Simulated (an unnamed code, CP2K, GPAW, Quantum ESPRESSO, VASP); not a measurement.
# One calculation of TiCo, 5 ways

```xyz
2
Lattice="2.9861 0.0000 0.0000 0.0000 2.9861 0.0000 0.0000 0.0000 2.9861" Properties=species:S:1:pos:R:3 pbc="T T T"
Co    1.5095    1.4998    1.4829
Ti    0.0143   -0.0255   -0.0108
```

The cell comes from a database or a generator and needn't be the stable form of this composition.

Atoms were shifted at random by some hundredths of an Å from the given cell, which wasn't relaxed again for these runs.

Alike in all runs: task single point; functional PBE; k mesh 9 × 9 × 9; occupations fermi-dirac, width 0.05 eV; collinear spin, ferromagnetic start; no spin-orbit coupling. Pressure is positive in compression and, in plane waves, holds the error of the finite cutoff.

| program and potentials | plane-wave cutoff (eV) | notes | pressure (GPa) | net moment per atom (μB) | largest force (eV/Å) | energy over the undisturbed cell (meV/atom) |
| --- | --- | --- | --- | --- | --- | --- |
| CP2K, POTENTIAL_UZH Co GTH-PBE-q17; GTH_POTENTIALS Ti GTH-PBE-q12; TZVP-MOLOPT-PBE-GTH, TZVP-MOLOPT-SR-GTH basis | - | atomic basis; 14.5 valence electrons an atom on average | 0.70 | 0.43 | 0.172 | - |
| unnamed code, all-electron LAPW, scalar-relativistic | - | - | -0.44 | 0.42 | 0.165 | - |
| VASP, PBE PAW files Co, Ti_sv, 520 eV | 520 | 10.5 valence electrons an atom on average | -1.07 | 0.40 | 0.161 | - |
| Quantum ESPRESSO, SSSP 1.3 efficiency PBE | 748 | 14.5 valence electrons an atom on average | -0.99 | 0.38 | 0.162 | -21.52 |
| GPAW, GPAW PAW data sets (gpaw-data 1.2.1) | 600 | 10.5 valence electrons an atom on average | -0.97 | 0.41 | 0.166 | 1.37 |

Force on atom 2 (Ti), eV/Å:

```csv
program and potentials,x,y,z
"CP2K, POTENTIAL_UZH Co GTH-PBE-q17; GTH_POTENTIALS Ti GTH-PBE-q12; TZVP-MOLOPT-PBE-GTH, TZVP-MOLOPT-SR-GTH basis",0.011,0.171,0.004
"unnamed code, all-electron LAPW, scalar-relativistic",0.011,0.164,0.003
"VASP, PBE PAW files Co, Ti_sv, 520 eV",0.011,0.160,0.003
"Quantum ESPRESSO, SSSP 1.3 efficiency PBE",0.011,0.161,0.003
"GPAW, GPAW PAW data sets (gpaw-data 1.2.1)",0.011,0.166,0.003
```

The pressure spans -1.07 (VASP, PBE PAW files Co, Ti_sv, 520 eV) to 0.70 GPa (CP2K, POTENTIAL_UZH Co GTH-PBE-q17; GTH_POTENTIALS Ti GTH-PBE-q12; TZVP-MOLOPT-PBE-GTH, TZVP-MOLOPT-SR-GTH basis), with all-electron results at -0.44. The net moment per atom spans 0.38 (Quantum ESPRESSO, SSSP 1.3 efficiency PBE) to 0.43 μB (CP2K, POTENTIAL_UZH Co GTH-PBE-q17; GTH_POTENTIALS Ti GTH-PBE-q12; TZVP-MOLOPT-PBE-GTH, TZVP-MOLOPT-SR-GTH basis), with all-electron results at 0.42. The state is the one that the start led to, which needn't be the lowest. Rows in atomic bases carry the error of their basis and grid, which can be large.

Differences between rows come from potentials, basis sets and numerical settings, since the functional is the same but for its coding. Runs on potential files found faulty are left out.

The forces agree closely across all five runs and point almost entirely along y, driving Ti and Co back towards the centred CsCl-type arrangement. GPAW's small energy cost of 1.37 meV/atom fits this restoring force. Quantum ESPRESSO's -21.52 meV/atom does not, although its forces are nearly the same, so it is no evidence of a distortive instability. Its undisturbed reference probably settled in a different, higher-lying electronic state, perhaps one without a moment.

The moment of about 0.4 μB per atom is itinerant in character. Compared with TiFe, whose Fermi level lies in a pseudogap between bonding and antibonding d states, TiCo has an extra electron that enters the antibonding d states, which carry large Ti weight, and where a high density of states favours exchange splitting. Stoichiometric TiCo is, however, known as an exchange-enhanced paramagnet. The ordered moment is therefore probably an overestimate by the semilocal functional, which misses the spin fluctuations that suppress weak itinerant magnetism. Restoring forces for this one displacement do not establish stability against other phonon modes.

Run times:

- CP2K: on 2 threads of an Arm Neoverse N1, started by `OMP_NUM_THREADS=2 cp2k.psmp -i tico_scf.inp -o tico_scf.out`.
- unnamed code: 295 s of wall time on 2 threads of an Intel Xeon at 2.5 GHz (Skylake/Cascade Lake), started by `dft run input.yaml --threads 2 --pin off --max-ram 6144MiB --backend cpu --events-out ev --progress --plain --runs-dir out`.
- VASP: on 1 core of an Intel Xeon Platinum 8488C (Sapphire Rapids), started by `mpirun -np 1 vasp_std > vasp.out`.
- Quantum ESPRESSO: on 1 thread of an Arm Neoverse V1, started by `OMP_NUM_THREADS=1 pw.x -in pw.in > pw.out`.
- GPAW: on 1 thread of an Arm Neoverse V1, started by `OMP_NUM_THREADS=1 python run.py`.

Each time is that of a single run on a shared host, so it is rough. A run may also have computed things that aren't shown. The unnamed code was a development build. Quantum ESPRESSO was version 7.5.
